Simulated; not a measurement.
A plane-wave DFT run (scalar-relativistic PAW potentials unless the input names others): input and command.

```yaml
crystal:
  lattice:
    - [0.0, 2.8105677685, 2.8105677685]
    - [2.8105677685, 0.0, 2.8105677685]
    - [2.8105677685, 2.8105677685, 0.0]
  atoms:
    - { symbol: Ga, position: [0.0, 0.0, 0.0] }
    - { symbol: As, position: [0.75, 0.75, 0.75] }
basis:
  ecutwfc: 420
  ecutrho_ratio: 1
kpoints:
  mp_grid: { grid: [12, 12, 12] }
hamiltonian:
  xc: pbesol
scf:
  occupations: { method: fixed }
  max_iter: 75
output:
  forces: true
  eigenvalues: true
  stress: true
```

```bash
dft run input.yaml --threads 1 --pin off --max-ram 3072MiB --backend cpu --events-out ev --progress --plain --runs-dir out
```

Abridged log:
```
Pseudopotentials: kind: paw
Pseudopotential: Ga, paw, valence charge 13, recommended cutoff 420 eV (normal)
Pseudopotential: As, paw, valence charge 15, recommended cutoff 420 eV (normal)
Functional definition: PBEsol
Crystal: 2 atoms, lattice volume = 44.403 Å³
Basis set: ecut = 420 eV, 893 PW (Γ), exchange–correlation on 40×40×40 points (8 copies of the dense FFT grid, shifted against one another)
Bands: 18, of which v1, the nominal top of the filled ones, is band 14 counted from 1 (13 counted from 0)
Symmetry: 24 space group operations
Space group: F-43m (ITA 216), of the structure as read, at distance tolerance 3.5e-5 Å
k-points: 72 of 1728 (time reversal used)
Initial density: superposition of atomic densities (neutral atoms: chi_scale 0, normalization atom), corrected by the library's trained network
Initial wavefunctions: pseudopotential atomic-orbital guess
Functional: x = pbesol(κ = 0.804, μ = 0.12345679), c = pbesol(β = 0.046)
SCF iter   1: F=—  HF=-8558.745217 eV  |F-HF|=—  |Δ(HF+E_count)|=         —  Δρ=3.59e-3  dr2=7.55e-3  ethr=1.77e-3  ⟨swp⟩=4.8  Hψ=5434  notcnv=0  defer=118
SCF iter   2: F=—  HF=-8558.742810 eV  |F-HF|=—  |Δ(HF+E_count)|=   2.41e-3  Δρ=1.12e-3  dr2=8.41e-4  ethr=2.70e-5  ⟨swp⟩=2.0  Hψ=2675  notcnv=0  defer=134
SCF iter   3: F=—  HF=-8558.742543 eV  |F-HF|=—  |Δ(HF+E_count)|=   2.67e-4  Δρ=6.99e-4  dr2=1.74e-4  ethr=3.00e-6  ⟨swp⟩=2.0  Hψ=2095  notcnv=0  defer=137
SCF iter   4: F=—  HF=-8558.742559 eV  |F-HF|=—  |Δ(HF+E_count)|=   1.59e-5  Δρ=2.73e-4  dr2=4.41e-5  ethr=6.21e-7  ⟨swp⟩=2.0  Hψ=1668  notcnv=0  defer=80
SCF iter   5: F=—  HF=-8558.742537 eV  |F-HF|=—  |Δ(HF+E_count)|=   2.13e-5  Δρ=8.76e-5  dr2=2.93e-6  ethr=1.57e-7  ⟨swp⟩=2.0  Hψ=1584  notcnv=0
SCF iter   6: F=-8558.742538 eV  HF=-8558.742538 eV  |F-HF|=6.50e-9  |Δ(HF+E_count)|=   8.41e-7  Δρ=6.84e-6  dr2=2.97e-8  ethr=3.57e-10  ⟨swp⟩=5.0  Hψ=7047  notcnv=0
SCF 1 converged in 6 iterations: F = -8558.742538 eV  dr2 = 2.97e-8
SCF converged after 6 iterations
Free energy (F): -8558.742538 eV
Harris-Foulkes:  -8558.742538 eV  (|F-HF|=6.50e-9)
Internal energy: -8558.742538 eV  (E = F + TS)
E sigma→0 (E₀):  -8558.742538 eV
Fermi energy:    8.284928 eV
--- Forces (eV/Å), atoms counted from 1 ---
  atom   1  Ga     0.00000000     0.00000000     0.00000000
  atom   2  As     0.00000000     0.00000000     0.00000000
--- Stress (GPa, compression-positive) ---
       25.459957       0.000000       0.000000
        0.000000      25.459957       0.000000
        0.000000       0.000000      25.459957
  P = ⅓ Tr σ = 25.4600 GPa (254.600 kbar)
```

Task: What should be changed?

Result: The fault is a density cutoff too low for products of the waves, which reach up to 4 times the waves' cutoff (basis.ecutrho_ratio: not typed → 1, the first being the value of the sound run). Setting it back cures it. The log, from which this was withheld above, says: «Warning: basis.ecutrho_ratio = 1 (ecutrho = 420 eV) is below the records' recommended 1680 eV» «settings of this run that can trade accuracy for cost: basis.ecutrho_ratio < 4. Do not mix this run's numbers with those of runs without the same settings; the input reference describes each key» The run converged all the same, with an energy at zero smearing 943 meV/atom below the reference's, pressure 25.46 GPa, largest force 0.000 eV/Å, gap on the mesh 0.65 eV, so convergence alone doesn't show that an input is right. A reference run from the same start on usual settings converged with pressure 1.47 GPa, largest force 0.000 eV/Å, gap on the mesh 0.57 eV.

It took 5 s on 1 thread of Arm Neoverse V1, with other jobs on the host, peak memory 0.33 GiB.